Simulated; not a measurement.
Input and command of a calculation (plane waves; scalar-relativistic PAW potentials unless the input names others):

```yaml
crystal:
  lattice:
    - [5.8741166164, 0.0, 0.0]
    - [0.0, 3.5581895352, 0.0]
    - [0.0, 0.0, 6.345668634]
  atoms:
    - { symbol: Ge, position: [0.8139010332, 0.75, 0.5770593252] }
    - { symbol: Ge, position: [0.1860989668, 0.25, 0.4229406748] }
    - { symbol: Ge, position: [0.6860989668, 0.25, 0.0770593252] }
    - { symbol: Ge, position: [0.3139010332, 0.75, 0.9229406748] }
    - { symbol: Pd, position: [0.9965938419, 0.75, 0.190425682] }
    - { symbol: Pd, position: [0.0034061581, 0.25, 0.809574318] }
    - { symbol: Pd, position: [0.5034061581, 0.25, 0.690425682] }
    - { symbol: Pd, position: [0.4965938419, 0.75, 0.309574318] }
basis:
  ecutwfc: 420
  ecutrho_ratio: 6
kpoints:
  mp_grid: { grid: [6, 10, 6], shift: [0.5, 0.5, 0.5] }
hamiltonian:
  xc: pbe
scf:
  occupations: { method: gaussian, width: 0.1 }
output:
  forces: true
  eigenvalues: true
  stress: true
```

```bash
dft run input.yaml --threads 2 --pin off --max-ram 5120MiB --backend cpu --events-out ev --progress --plain --runs-dir out
```

Abridged log:
```
Basis set: ecut = 420 eV, 2597 PW (Γ), exchange–correlation on 100×60×108 points (8 copies of the dense FFT grid, shifted against one another)
Bands: 77, of which v1, the nominal top of the filled ones, is band 64 counted from 1 (63 counted from 0)
Symmetry: 8 space group operations
k-points: 45 of 360
SCF iter   1: F=—  HF=-45074.949572 eV  |F-HF|=—  |Δ(HF+E_count)|=         —  Δρ=2.16e-3  dr2=2.14e-3  ethr=1.77e-3  ⟨swp⟩=5.8  Hψ=12451  notcnv=0  defer=4
SCF iter   2: F=—  HF=-45074.951332 eV  |F-HF|=—  |Δ(HF+E_count)|=   1.76e-3  Δρ=1.26e-3  dr2=8.09e-4  ethr=1.67e-6  ⟨swp⟩=2.7  Hψ=6601  notcnv=0  defer=8
SCF iter   3: F=—  HF=-45074.951988 eV  |F-HF|=—  |Δ(HF+E_count)|=   6.56e-4  Δρ=1.78e-4  dr2=3.55e-5  ethr=6.32e-7  ⟨swp⟩=2.2  Hψ=4752  notcnv=0  defer=8
SCF iter   4: F=—  HF=-45074.951958 eV  |F-HF|=—  |Δ(HF+E_count)|=   2.94e-5  Δρ=7.88e-5  dr2=6.99e-6  ethr=2.77e-8  ⟨swp⟩=2.0  Hψ=5393  notcnv=0  defer=8
SCF iter   5: F=—  HF=-45074.951959 eV  |F-HF|=—  |Δ(HF+E_count)|=   6.32e-7  Δρ=2.35e-5  dr2=1.02e-6  ethr=5.46e-9  ⟨swp⟩=2.1  Hψ=5282  notcnv=0  defer=8
SCF iter   6: F=—  HF=-45074.951959 eV  |F-HF|=—  |Δ(HF+E_count)|=   1.02e-8  Δρ=8.65e-6  dr2=1.28e-7  ethr=7.93e-10  ⟨swp⟩=2.0  Hψ=4449  notcnv=0  defer=8
SCF iter   7: F=-45074.951959 eV  HF=-45074.951959 eV  |F-HF|=6.26e-10  |Δ(HF+E_count)|=   1.27e-8  Δρ=2.05e-6  dr2=5.81e-9  ethr=7.81e-11  ⟨swp⟩=8.3  Hψ=12433  notcnv=0
SCF 1 converged in 7 iterations: F = -45074.951959 eV  dr2 = 5.81e-9
SCF converged after 7 iterations
Free energy (F): -45074.951959 eV
Harris-Foulkes:  -45074.951959 eV  (|F-HF|=6.26e-10)
Internal energy: -45074.939033 eV  (E = F + TS)
E sigma→0 (E₀):  -45074.945496 eV
Entropy (-TS):   -0.012926 eV (-1.616 meV/atom)
Fermi energy:    15.540884 eV
--- Forces (eV/Å), atoms counted from 1 ---
  atom   1  Ge    -0.00032114     0.00000000     0.00258902
  atom   2  Ge     0.00032114     0.00000000    -0.00258902
  atom   3  Ge     0.00032114     0.00000000     0.00258902
  atom   4  Ge    -0.00032114     0.00000000    -0.00258902
  atom   5  Pd    -0.00960451     0.00000000     0.00352251
  atom   6  Pd     0.00960451     0.00000000    -0.00352251
  atom   7  Pd     0.00960451     0.00000000     0.00352251
  atom   8  Pd    -0.00960451     0.00000000    -0.00352251
--- Stress (GPa, compression-positive) ---
       -0.098829       0.000000       0.000000
        0.000000       0.079277       0.000000
        0.000000       0.000000       0.322766
  P = ⅓ Tr σ = 0.1011 GPa (1.011 kbar)
```

Apart from outputs and empty bands, the input differs from a reference run on usual settings in kpoints.mp_grid.shift: not typed → [0.5, 0.5, 0.5]; basis.ecutrho_ratio: not typed → 6. The reference, at the same geometry, gave pressure 0.00 GPa, largest force 0.002 eV/Å, no gap on the mesh. This run converged in 7 SCF iterations with an energy at zero smearing 3.73 meV/atom above the reference's, pressure 0.10 GPa, largest force 0.010 eV/Å, no gap on the mesh.

It took 9.8 s on 2 threads of Arm Neoverse V2, with other jobs on the host, peak memory 0.67 GiB.